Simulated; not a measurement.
# LiVSe2: magnetic order and moments, part 2 of 2

The task, for LiVSe2: test the held total moment.

DFT PBE, scalar-relativistic, plane waves, PAW.

## (10) Held total moment: 2.62 μB

input.yaml reads:

```yaml
crystal:
  lattice:
    - [3.5342255681, 0.0, 0.0]
    - [-1.767112784, 3.0607291247, 0.0]
    - [0.0, 0.0, 6.459159]
  atoms:
    - { symbol: Li, position: [0.0, 0.0, 0.5] }
    - { symbol: V, position: [0.0, 0.0, 0.0] }
    - { symbol: Se, position: [0.3333333333, 0.6666666667, 0.233269] }
    - { symbol: Se, position: [0.6666666667, 0.3333333333, 0.766731] }
basis:
  ecutwfc: 420
kpoints:
  mp_grid: { grid: [12, 12, 8] }
hamiltonian:
  xc: pbe
scf:
  occupations: { method: gaussian, width: 0.1 }
  lower_state_search: "off"
output:
  forces: true
  stress: true
  eigenvalues: true
magnetization:
  spin_polarized: true
  initial_magnetization: 2.62
  spin_locking: { lock_magnetization: hard }
```

Run with:

```bash
$ dft run input.yaml --threads 1 --pin off --max-ram 2560MiB --backend cpu --events-out ev --progress --plain --runs-dir out
```

What it wrote (excerpt; [...] marks lines left out):

```text
Warning: output.stress: scf.convergence.dr2_threshold = 1e-7 eV (the SCF's general default) is looser than the 4e-10 eV advised for a printed stress (1e-10 eV for each atom of the cell: 4). What an SCF threshold leaves in a stress goes as its square root, and in the free energy as the [...]
Warning: RAYON_NUM_THREADS=1 ignored (pool sized by the plan → 1); use --threads N
[...]
Pseudopotentials: kind: paw
Pseudopotential: Li, paw, valence charge 3, recommended cutoff 420 eV (normal), Li.paw
Pseudopotential: V, paw, valence charge 13, recommended cutoff 420 eV (normal), V.paw
Pseudopotential: Se, paw, valence charge 16, recommended cutoff 420 eV (normal), Se.paw
Functional definition: PBE
[...]
Crystal: 4 atoms, lattice volume = 69.871 Å³
Basis set: ecut = 420 eV, 1335 PW (Γ), exchange–correlation on 48×48×90 points (8 copies of the dense FFT grid, shifted against one another)
Bands: 31, of which v1, the nominal top of the filled ones, is band 24 counted from 1 (23 counted from 0)
Symmetry: 12 space group operations
[...]
Magnetization: 2.6200 μB (25.3100 up, 22.6900 down)
Absolute magnetization: 2.6363 μB (∫|ρ↑−ρ↓|, with the PAW one-centre terms)
Spin contamination: 0.0250 ħ² per cell (⟨S²⟩ above its minimum at these occupations)
Per-site moments (μB) at R_I (Å): [(0.012200197175556352, 1.1016007653169628), (1.937756381941959, 1.0463030842528263), (0.08250935470012856, 1.0463030842528263), (0.08250935470012856, 1.0463030842528263)]
Free energy (F): -14058.453160 eV
[...]
E sigma→0 (E₀):  -14058.440966 eV
Entropy (-TS):   -0.024387 eV (-6.097 meV/atom)
Fermi energy:    9.686076 (↑ 10.547030, ↓ 8.825121) eV
[...]
--- Forces (eV/Å), atoms counted from 1 ---
  atom   1  Li    -0.00000000     0.00000000     0.00000000
  atom   2  V      0.00000000     0.00000000     0.00000000
  atom   3  Se    -0.00000000    -0.00000000     0.30882585
  atom   4  Se     0.00000000     0.00000000    -0.30882585
[...]
--- Stress (GPa, compression-positive) ---
        6.584946      -0.000000       0.000000
       -0.000000       6.584946      -0.000000
       -0.000000      -0.000000       2.857879
  P = ⅓ Tr σ = 5.3426 GPa (53.426 kbar)
--- Band table (eV; the first three rows and the last of 262) ---
[...]
```

It took 19 s on 1 thread of INTEL XEON PLATINUM 8581C at 2.10GHz (Emerald Rapids), shared host; peak memory 0.67 GiB.

Result: -3514.6102 eV/atom at zero smearing, pressure 5.34 GPa, largest force 0.309 eV/Å and no gap on the mesh. Site moments in spheres: V +1.94, Se +0.08 (×2) μB; cell moment 2.62 μB.

## (11) Held total moment: 3 μB

input.yaml, as its differences from that of step 10:

```diff
@@ -25,3 +25,3 @@
   spin_polarized: true
-  initial_magnetization: 2.62
+  initial_magnetization: 3.0
   spin_locking: { lock_magnetization: hard }
```

Run with:

```bash
$ dft run input.yaml --threads 1 --pin off --max-ram 2560MiB --backend cpu --events-out ev --progress --plain --runs-dir out
```

What it wrote (excerpt; [...] marks lines left out):

```text
Warning: output.stress: scf.convergence.dr2_threshold = 1e-7 eV (the SCF's general default) is looser than the 4e-10 eV advised for a printed stress (1e-10 eV for each atom of the cell: 4). What an SCF threshold leaves in a stress goes as its square root, and in the free energy as the [...]
Warning: RAYON_NUM_THREADS=1 ignored (pool sized by the plan → 1); use --threads N
[...]
Pseudopotentials: kind: paw
Pseudopotential: Li, paw, valence charge 3, recommended cutoff 420 eV (normal), Li.paw
Pseudopotential: V, paw, valence charge 13, recommended cutoff 420 eV (normal), V.paw
Pseudopotential: Se, paw, valence charge 16, recommended cutoff 420 eV (normal), Se.paw
Functional definition: PBE
[...]
Crystal: 4 atoms, lattice volume = 69.871 Å³
Basis set: ecut = 420 eV, 1335 PW (Γ), exchange–correlation on 48×48×90 points (8 copies of the dense FFT grid, shifted against one another)
Bands: 31, of which v1, the nominal top of the filled ones, is band 24 counted from 1 (23 counted from 0)
Symmetry: 12 space group operations
[...]
Magnetization: 3.0000 μB (25.5000 up, 22.5000 down)
Absolute magnetization: 3.0048 μB (∫|ρ↑−ρ↓|, with the PAW one-centre terms)
Spin contamination: 0.0193 ħ² per cell (⟨S²⟩ above its minimum at these occupations)
Per-site moments (μB) at R_I (Å): [(0.017303035723559335, 1.1016007653169628), (2.0656894590575523, 1.0463030842528263), (0.1477899075140058, 1.0463030842528263), (0.14778990751400614, 1.0463030842528263)]
Free energy (F): -14058.083780 eV
[...]
E sigma→0 (E₀):  -14058.071718 eV
Entropy (-TS):   -0.024124 eV (-6.031 meV/atom)
Fermi energy:    9.674050 (↑ 10.748268, ↓ 8.599832) eV
[...]
--- Forces (eV/Å), atoms counted from 1 ---
  atom   1  Li     0.00000000    -0.00000000     0.00000000
  atom   2  V     -0.00000000     0.00000000     0.00000000
  atom   3  Se    -0.00000000    -0.00000000     0.41469459
  atom   4  Se     0.00000000     0.00000000    -0.41469459
[...]
--- Stress (GPa, compression-positive) ---
        7.587410      -0.000000      -0.000000
       -0.000000       7.587410      -0.000000
       -0.000000      -0.000000       3.743243
  P = ⅓ Tr σ = 6.3060 GPa (63.060 kbar)
--- Band table (eV; the first three rows and the last of 262) ---
[...]
```

Wall time 21 s (1 thread of INTEL XEON PLATINUM 8581C at 2.10GHz (Emerald Rapids), shared host); peak memory 0.69 GiB.

Result: -3514.5179 eV/atom at zero smearing, pressure 6.31 GPa, largest force 0.415 eV/Å and no gap on the mesh. Site moments in spheres: V +2.07, Se +0.15 (×2) μB; cell moment 3.00 μB.

## (12) What the held total moment changes

The total moment of the cell is held at each value, at fixed atoms.

```tsv
held moment (μB/cell)	energy above the lowest (meV/atom)	pressure (GPa)
0.00	27.5	-0.3
0.38	29.2	0.0
0.75	28.5	0.6
1.12	21.6	1.4
1.50	10.5	2.4
1.88	0.00	3.7
2.25	24.0	4.6
2.62	89.8	5.3
3.00	182	6.3
```

## (13) Summary of results

What follows sums up all 2 parts.

| quantity | value |
| --- | --- |
| held moment of lowest energy | 1.88 μB/cell |

In words: The energy is lowest at 1.88 μB per cell on this grid, 27.5 meV/atom under the state without net moment. The curve has 2 minima (at 0.00, 1.88 μB), so an unconstrained run can end in either, by its start. The pressure climbs by 6.6 GPa from the first to the last point: a larger moment wants a larger cell.
